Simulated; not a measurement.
**K2PtBr4 (P4/mmm), random displacements**

Computed with DFT LDA, scalar-relativistic, plane waves, PAW. Settings: plane waves to 420 eV, k-mesh 4×4×6 (Γ-centred), Gaussian smearing 0.05 eV. Spin–orbit coupling is left out, which matters for the heavy elements here. No spin polarisation. Energies are free energies at this smearing, counted from the undisturbed cell; pressure is positive in compression.

The undisturbed cell (as given, not relaxed at this level, and it needn't be the usual structure):

```
K Pt Br
1.0
     7.40551    0.00000    0.00000
     0.00000    7.40551    0.00000
     0.00000    0.00000    4.36523
K Pt Br
2 1 4
Direct
  0.00000 0.50000 0.50000
  0.50000 0.00000 0.50000
  0.00000 0.00000 0.00000
  0.76573 0.76573 0.00000
  0.23427 0.23427 0.00000
  0.76573 0.23427 0.00000
  0.23427 0.76573 0.00000
```

The atoms are displaced (Å, in the unstrained cell):

```tsv
atom	ux	uy	uz
K1	0.063	0.039	0.122
K2	-0.243	0.195	-0.057
Pt3	-0.019	0.064	-0.168
Br4	0.411	-0.132	0.114
Br5	-0.042	0.101	-0.104
Br6	-0.270	-0.250	0.036
Br7	0.100	-0.017	0.056
```

Strain (Voigt, engineering shear): (0.0164, -0.0150, 0.0012, -0.0057, 0.0052, 0.0101).

Task: What are the energy change, the stress and the forces?

Result: ΔE = 72.7 meV/atom; stress (xx, yy, zz, yz, xz, xy; compression positive) (-2.14, -1.59, -0.78, 0.03, -0.18, 1.28) GPa; gap on the mesh 1.23 eV.
```
atom Fx (eV/Å) Fy Fz
  K1       0.08  -0.12  -0.11
  K2      -0.01  -0.22   0.07
 Pt3       1.27  -0.56   0.84
 Br4      -1.08  -0.23  -0.10
 Br5      -0.55  -0.03  -0.06
 Br6       0.73   0.14  -0.31
 Br7      -0.43   1.02  -0.33
```

Time and hardware: of two timed runs behind this (LDA single point; inputs of 7 atoms), the shorter took 11 s of wall time and the longer 35 s, on 2 threads (processor not recorded). Launch command: `dft run input.yaml --threads 2 --pin off --max-ram 2560MiB --backend cpu --events-out ev --progress --plain --runs-dir out`. The program was a development build.
